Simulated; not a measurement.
YZn: pressure and energy less free atoms against volume scale

All results are calculated. Periodic Kohn-Sham DFT of a crystal at fixed atoms, scaled to volume_scale times the given cell; pressure positive in compression, energy less spherical unpolarised free atoms, largest_vzz the field gradient of largest size among the nuclei.

The cell before it is scaled or strained (space group Pm-3m, No. 221):
```
YZn
1.0
      3.5624     0.0000     0.0000
      0.0000     3.5624     0.0000
      0.0000     0.0000     3.5624
Y Zn
1 1
Direct
  0.00000 0.00000 0.00000
  0.50000 0.50000 0.50000
```

Settings of every row: method all-electron LAPW; functional PBEsol; relativity scalar; k mesh 10x10x10; filling fermi-dirac; smearing width 0.05 eV; basis error target 0.5 meV/atom; nucleus gaussian.

Atom start moment: 0 on all atoms.

Limits: the cell comes from a prototype or a list of computed structures and needn't be the stable phase.

```
row  volume scale  V (Å³/atom)  pressure (GPa)  energy less free atoms (eV/atom)
  1          0.96         21.7             0.4                           -3.6327
  2          0.98       22.153               ?                                 ?
  3             1       22.604          -2.157                           -3.6275
  4          1.02       23.057          -3.256                           -3.6198
  5          1.04       23.509          -4.249                           -3.6092
```

Question: what pressure and energy less free atoms should row 2 give?

Worked fit of pressure. Take u = (V_r/V)^(2/3) − 1 with V_r = 22.831 Å³ an atom, which is twice the finite (Eulerian) strain; such expansions in the strain, on which the Birch-Murnaghan equation of state is built, carry the rest volume and the bulk modulus. The shown rows have u = 0.03445, 0.00668, -0.00655, -0.01932. Least squares give pressure = −2.7215 + 83.196 × u + 215.08 × u² GPa; a straight line predicts inner rows, each left out in turn, worse (root mean square 0.095 against 0.0024 GPa). The rows lie off it by 0.000, -0.001, 0.001, 0.000. The pressure vanishes at u = 0.0303, or V = 21.83 Å³ an atom, and there the bulk modulus at fixed shape and fractions is B = −V dP/dV = (2/3)(1 + u) dP/du = 66.1 GPa. The withheld row has u = 0.0203, so the fit gives −2.7215 + 83.196 × (0.0203) + 215.08 × (0.0203)² = -0.944 GPa.

The calculation gave -0.943 GPa. The fit lies 0.001 GPa (0.022 % of the column's range) below it, one unit of the last digit.

Worked fit of energy less free atoms. Take u = (V_r/V)^(2/3) − 1 with V_r = 22.831 Å³ an atom, which is twice the finite (Eulerian) strain; such expansions in the strain, on which the Birch-Murnaghan equation of state is built, carry the rest volume and the bulk modulus. The shown rows have u = 0.03445, 0.00668, -0.00655, -0.01932. Least squares give energy less free atoms = −3.62403 − 0.5824 × u + 9.602 × u² eV/atom; a straight line predicts inner rows, each left out in turn, worse (root mean square 0.0042 against 1.4e-05 eV/atom). All shown rows lie on it to the printed digit. Its lowest point lies at u = 0.0303, or V = 21.83 Å³ an atom, and the curvature there gives the bulk modulus at fixed shape and fractions, B = (4/9)(1 + u)² E″(u)/V = 66.5 GPa. The withheld row has u = 0.0203, so the fit gives −3.62403 − 0.5824 × (0.0203) + 9.602 × (0.0203)² = -3.6319 eV/atom.

The calculation gave -3.6319 eV/atom. The fit meets it to the printed digit.

Timing: 5 timed runs behind this (inputs of 2 atoms) took 29 to 42 s of wall time each (median 29 s), on one thread of Arm Neoverse N1. Launch command: `dft run input.yaml --threads 1 --pin off --max-ram 2048MiB --backend cpu --events-out ev --progress --plain --runs-dir out`. The hosts were shared with other jobs. The program was a development build.
